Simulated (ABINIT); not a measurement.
Here is an ABINIT 10.8.3 (patched build) calculation.

Contents of run.abi:

```
pp_dirpath "./"
pseudos "Pb.LDA_PW-JTH.xml, Hf.LDA_PW-JTH.xml, O.LDA_PW-JTH.xml"

acell 3*1.0 Angstrom
rprim
     4.0724508500     0.0000000000     0.0000000000
     0.0000000000     4.0724508500     0.0000000000
     0.0000000000     0.0000000000     4.0724508500
ntypat 3
znucl 82 72 8
natom 5
typat 1 2 3 3 3
xred
     0.0000000000     0.0000000000     0.0000000000
     0.5000000000     0.5000000000     0.5000000000
     0.5000000000     0.5000000000     0.0000000000
     0.5000000000     0.0000000000     0.5000000000
     0.0000000000     0.5000000000     0.5000000000
chkprim 0
chksymtnons 0
tolsym 1.0e-6

ecut 23.0
pawecutdg 45.0

kptopt 1
ngkpt 5 5 5
nshiftk 1
shiftk 0.0 0.0 0.0

ixc 7

nband 27
occopt 3
tsmear 0.05 eV

nstep 100
tolvrs 1.0e-9

iomode 3
prtwf 0
prtden 0
prteig 0
prtebands 0
```

Potentials or basis: JTH PAW LDA v2.0.

The run is started by

```console
$ abinit run.abi > log 2>&1
```

**Question.** Predict the pressure.

**Answer.** -0.3 GPa.

**Question.** What does it give for the band gap on the k mesh?

**Answer.** 3.06 eV, indirect (least direct gap 3.15 eV).

Caveat: spin-orbit coupling is left out, which as a rule narrows the gap of such compounds by several tenths of an eV; an odd mesh through Γ misses points on the zone boundary, where band edges often lie.

The LDA single point behind this (5 atoms in its input) took 42 s of wall time on one thread of Arm Neoverse V2. The host was shared, so the time is rough.
